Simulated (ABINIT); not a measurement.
Input of an ABINIT 10.8.3 (patched build) run:

Contents of run.abi:

```
pp_dirpath "./"
pseudos "O.GGA_PBE-JTH.xml, Li.GGA_PBE-JTH.xml"

acell 3*1.0 Angstrom
rprim
     0.0000000000     2.3268543819     2.3268543819
     2.3268543819     0.0000000000     2.3268543819
     2.3268543819     2.3268543819     0.0000000000
ntypat 2
znucl 8 3
natom 3
typat 1 2 2
xred
     0.0000000000     0.0000000000     0.0000000000
     0.2500000000     0.2500000000     0.2500000000
     0.7500000000     0.7500000000     0.7500000000

ecut 19.0
pawecutdg 38.0
pawxcdev 0

kptopt 1
ngkpt 8 8 8
nshiftk 1
shiftk 0.0 0.0 0.0

ixc 11

nband 10
occopt 3
tsmear 0.00183747

nstep 100
tolvrs 1.0e-9

iomode 3
prtwf 0
prteig 0
prtebands 0
enunit 1
prtden 1
prtvha 1
prtvclmb 1
prtpot 1
```

Potentials or basis: JTH PAW PBE v2.0.

Command:

```console
$ abinit run.abi > log 2>&1
```

Estimate the band gap on the k mesh.

4.93 eV, indirect (least direct gap 5.08 eV).

Estimate the pressure.

-2.2 GPa.

A k mesh can miss the band edges. PBE gaps usually lie below the measured ones, often by a third to a half.

The PBE single point behind this (3 atoms in its input) needed 5.2 s (wall time) on one thread of AMD EPYC 9R45 (Zen 5). The host was shared with other jobs.
